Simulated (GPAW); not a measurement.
# Sn (I4_1/amd) in GPAW: equation of state with r2SCAN

Aim: the equation of state of Sn with r2SCAN.

All numbers are computed with GPAW 26.7.0; they aren't measurements. Logs are shortened: lines on timing, memory, paths and dates and some standing lists are left out, and cuts for length are marked. The log counts tension as positive stress, the text compression.

### 1 The crystal as given

It takes space group I4_1/amd (No. 141, tetragonal). Conventional cell: a = 5.880 Å, b = 5.880 Å, c = 3.199 Å, α = 90.00°, β = 90.00°, γ = 90.00°. Sn (site symmetry -4m2) has 6 Sn at 3.05 to 3.20 Å as nearest neighbours.

### 2 Equation of state, r2SCAN

The input, run.py:

```python
from ase import Atoms
from ase.eos import EquationOfState
from ase.io import Trajectory
from ase.units import GPa
from ase.parallel import parprint
from gpaw import GPAW, PW

atoms = Atoms(['Sn', 'Sn'],
              cell=[[-2.9401404553, 2.9401404553, 1.5993019889],
                    [2.9401404553, -2.9401404553, 1.5993019889],
                    [2.9401404553, 2.9401404553, -1.5993019889]],
              scaled_positions=[[0.0, 0.0, 0.0],
                                [0.75, 0.25, 0.5]],
              pbc=True)

traj = Trajectory('eos.traj', 'w')
volumes, energies = [], []
for x in [0.94, 0.96, 0.98, 1.0, 1.02, 1.04, 1.06]:
    a = atoms.copy()
    a.set_cell(atoms.cell * x**(1 / 3), scale_atoms=True)
    calc = GPAW(mode=PW(600),
                xc='MGGA_X_R2SCAN+MGGA_C_R2SCAN',
                kpts={'size': (8, 8, 8), 'gamma': True},
                occupations={'name': 'fermi-dirac', 'width': 0.05},
                nbands=24,
                convergence={'density': 1e-05, 'energy': 1e-05},
                maxiter=150,
                txt=f'eos-{x:.2f}.txt')
    a.calc = calc
    energies.append(a.get_potential_energy(force_consistent=True))
    volumes.append(a.get_volume())
    p = -a.get_stress()[:3].mean() / GPa
    calc.write(f'eos-{x:.2f}.gpw')
    traj.write(a)
    parprint(f'{x:.2f} {volumes[-1]:10.4f} A^3 {energies[-1]:14.6f} eV {p:9.3f} GPa', flush=True)

v0, e0, B = EquationOfState(volumes, energies, eos='birchmurnaghan').fit()
parprint(f'V0 = {v0:.4f} A^3, E0 = {e0:.6f} eV, B0 = {B / GPa:.2f} GPa')
```

Potentials or basis: GPAW PAW data sets (gpaw-data 1.2.1), pw.

Run with:

```
OMP_NUM_THREADS=1 mpirun -n 4 gpaw python run.py
```

Standard output:

```text
__  _  _
 | _ |_)|_||  |
 |__||  | ||/\| - 26.7.0

Input parameters:
  mode=PW(ecut=600.0),
  convergence={'density': 1e-05, 'energy': 1e-05},
  kpts=MonkhorstPack(size=(8, 8, 8), gamma=True),
  maxiter=150,
  nbands=24,
  occupations=Occupations(name='fermi-dirac', width=0.05),
  xc=XC(name='MGGA_X_R2SCAN+MGGA_C_R2SCAN')

Diagonalizing LCAO Hamiltonian
Converting LCAO to pw mode

         Sn

       Sn

Atoms  # Å, Bohr magnetons
|   | symbol |        x |        y |        z |    initial magnetic moments |
|---|--------|----------|----------|----------|-----------------------------|
| 0 |     Sn | 0.000000 | 0.000000 | 0.000000 | ( 0.0000,  0.0000,  0.0000) |
| 1 |     Sn | 0.000000 | 2.880121 | 0.783327 | ( 0.0000,  0.0000,  0.0000) |

Unit cell  # Å
| periodic |         x |         y |         z |  lengths |     angles |
|----------|-----------|-----------|-----------|----------|------------|
|      yes | -2.880121 |  2.880121 |  1.566654 | 4.364011 |  97.404686 |
|      yes |  2.880121 | -2.880121 |  1.566654 | 4.364011 |  97.404686 |
|      yes |  2.880121 |  2.880121 | -1.566654 | 4.364011 | 137.923144 |

Number of symmetries: 8
Symmetry operations  # r_c * U_cc + t_c -> r_c
|   | kind |            matrix            |
|---|------|------------------------------|
| 0 |  σ   |  1, 1, 1,  0, 0,-1,  0,-1, 0 |
| 1 |  E   |  1, 0, 0,  0, 1, 0,  0, 0, 1 |
| 2 |  C2  |  0, 1, 0,  1, 0, 0, -1,-1,-1 |
| 3 |  S4  |  0, 0, 1, -1,-1,-1,  0, 1, 0 |
| 4 |  σ   |  0, 0,-1,  1, 1, 1, -1, 0, 0 |
| 5 |  C2  |  0,-1, 0, -1, 0, 0,  0, 0,-1 |
| 6 |  C2  | -1, 0, 0,  0,-1, 0,  1, 1, 1 |
| 7 |  S4  | -1,-1,-1,  0, 0, 1,  1, 0, 0 |

BZ-sampling:
  Number of BZ points: 512
  Number of IBZ points: 59

  Monkhorst-Pack size: [8, 8, 8]
  Monkhorst-Pack shift: [0.0625, 0.0625, 0.0625]

K-points  # in reciprocal-cell coordinates
|     |                                coordinates |     weight |
|-----|--------------------------------------------|------------|
|   0 | (  0.00000000,   0.00000000,   0.00000000) | 0.00195312 |
|   1 | (  0.12500000,  -0.12500000,   0.00000000) | 0.00781250 |
|   2 | (  0.12500000,  -0.12500000,   0.12500000) | 0.00781250 |
|   3 | (  0.12500000,   0.00000000,   0.00000000) | 0.01562500 |
|   4 | (  0.12500000,   0.12500000,  -0.12500000) | 0.00390625 |
|   5 | (  0.25000000,  -0.25000000,   0.00000000) | 0.00781250 |
|   6 | (  0.25000000,  -0.25000000,   0.12500000) | 0.01562500 |
|   7 | (  0.25000000,  -0.25000000,   0.25000000) | 0.00781250 |
|   8 | (  0.25000000,  -0.12500000,   0.00000000) | 0.03125000 |
|   9 | (  0.25000000,  -0.12500000,   0.12500000) | 0.01562500 |
| ... |                                            |            |
|  58 | (  0.50000000,   0.50000000,   0.50000000) | 0.00195312 |

Plane wave coefficients: 1763
Cutoff: 600.0 eV

Spin-components: 1 (collinear spins)
Bands:           24
Projectors:      12
Spin-degeneracy: 2
Datatype:        complex128

Parallelization:
  kpt:    4
  domain: 1
  band:   1

Density:
  Valence electrons: 28.0
  Components: 1
  Grid points: [25 25 25]
  Charge: 0.0  # |e|

Potential:
  Grid points: [25 25 25]

species:
  Sn:
    name:    Tin
    Z:       50.0
    valence: 14
    core:    36
    charge:  0.0  # [|e|]
    compensation charges:
      type: gauss
      rc: 0.38  # [Å]
      lmax: 2
    cutoffs:
      filter: 2.23  # [Å]
      core: 2.35  # [Å]
    projectors
    | kind |    occ | energy [eV] | rcut [Å] |
    |------|--------|-------------|----------|
    |   5s |  2.000 |     -10.538 |    1.201 |
    |   5p |  2.000 |      -3.696 |    1.270 |
    |   4d | 10.000 |     -25.845 |    1.185 |
    |    s |        |      16.674 |    1.201 |
    |    p |        |      23.515 |    1.270 |
    |    d |        |       1.367 |    1.185 |

    Using partial waves for Sn as LCAO basis

Reference energy: -336021.386614  # eV

eigensolver:
  PPCG
  Converge bands: occupied
  niter=2

density mixing:
  MSR1-Mixer
  Pratt-step length: 0.05
  Maximum mixing coefficient: 0.75
  Old densities: 10
  SVD Regularization: 0.005
  Good broyden scale: 1.0
  Trust region scale: 1.0
  Backstep threshold: 4.0
  History deletion threshold: 6.0
  Fourier metric: weight=20.0, sigma=0.015

occupation numbers:
  Fermi-Dirac:
    width: 0.0500  # eV

poisson solver:
  ecut: 4800.0  # eV

xc functional:
  name: MGGA_X_R2SCAN+MGGA_C_R2SCAN with 2 nearest neighbor stencil

convergence criteria:
- Maximum integral of absolute [dens]ity change: 1e-05 electrons / valence electron
- Maximum [total energy] change in last 3 cyles: 1e-05 eV / valence electron
- Maximum integral of absolute [eigenst]ate change: 4e-08 eV^2 / valence electron
maximum number of iterations: 150

SCF iterations
|iter     | |      energy | eigst |  dens |
|---------|-|-------------|-------|-------|
|iter:   1| |  -39.867824 | +0.03 |       |
|iter:   2| |  -37.122030 | -1.10 | -1.70 |
|iter:   3| |  -37.200945 | -2.09 | -1.66 |
|iter:   4| |  -37.198153 | -2.81 | -2.03 |
|iter:   5| |  -37.199363 | -4.23 | -2.15 |
|iter:   6| |  -37.200252 | -4.58 | -2.25 |
|iter:   7| |  -37.201603 | -4.29 | -2.41 |
|iter:   8| |  -37.201658 | -5.33 | -3.05 |
|iter:   9| |  -37.201661c| -6.74 | -3.76 |
|iter:  10| |  -37.201661c| -7.82c| -4.38 |
|iter:  11| |  -37.201661c| -8.61c| -5.65c|

Converged in 11 steps
Energy contributions relative to reference atoms: (reference = -336021.386614)

Energy contributions:
  Kinetic:          20.890425
  Coulomb:         -18.401129
  Zero:             -0.184744
  External:          0.000000
  Xc:              -39.501901
  Entropy:          -0.008625
  Spinorbit:         0.000000
  ----------------------------
  Free energy:     -37.205974
  Extrapolated:    -37.201661

dipole moment: (-16.203621, -3.160056, -5.266477)  # |e|*Ang

Fermi level: 7.547
Eigenvalues  # (at kpt = [0.000, 0.000, 0.000])
| band index |      eig [eV] | occ [0-2] |
|------------|---------------|-----------|
|          0 |       -14.890 |     2.000 |
|        ... |               |           |
|          6 |       -14.513 |     2.000 |
|          7 |       -14.513 |     2.000 |
|          8 |       -14.409 |     2.000 |
|          9 |       -14.288 |     2.000 |
|         10 |        -4.433 |     2.000 |
|         11 |         4.059 |     2.000 |
[... 8 lines left out ...]
|         20 |        18.784 |     0.000 |
|         21 |        19.710 |     0.000 |
|        ... |               |           |
|         23 |        19.875 |     0.000 |

No gap
No difference between direct/indirect transitions

Stress tensor  # eV/Ang^3
|         x |         y |         z |
|-----------|-----------|-----------|
| -0.017662 |  0.000000 |  0.000000 |
|  0.000000 | -0.017662 | -0.000000 |
|  0.000000 | -0.000000 | -0.032740 |

# Writing to eos-0.94.gpw (mode='')
```

It took 4.9 min on 4 MPI ranks of Arm Neoverse V2, shared host; peak memory 0.74 GiB.

What came out:

```
Equilibrium volume                        : 27.60 Å³/atom (rough: see the caveat)
Bulk modulus at fixed shape and positions : 53 GPa (rough)
```

Energy against volume, from the lowest point:
```csv
volume (Å³/atom),energy (meV/atom)
25.991,17.29
26.544,7.12
27.097,1.55
27.650,0.00
28.203,2.11
28.756,7.45
29.309,15.67
```

Caveat: the cell was scaled at fixed shape and fractional positions, which overstates the stiffness of a crystal with free parameters, most of all of layers and chains; the PAW data sets were made with another functional, which shifts forces and pressure a little.
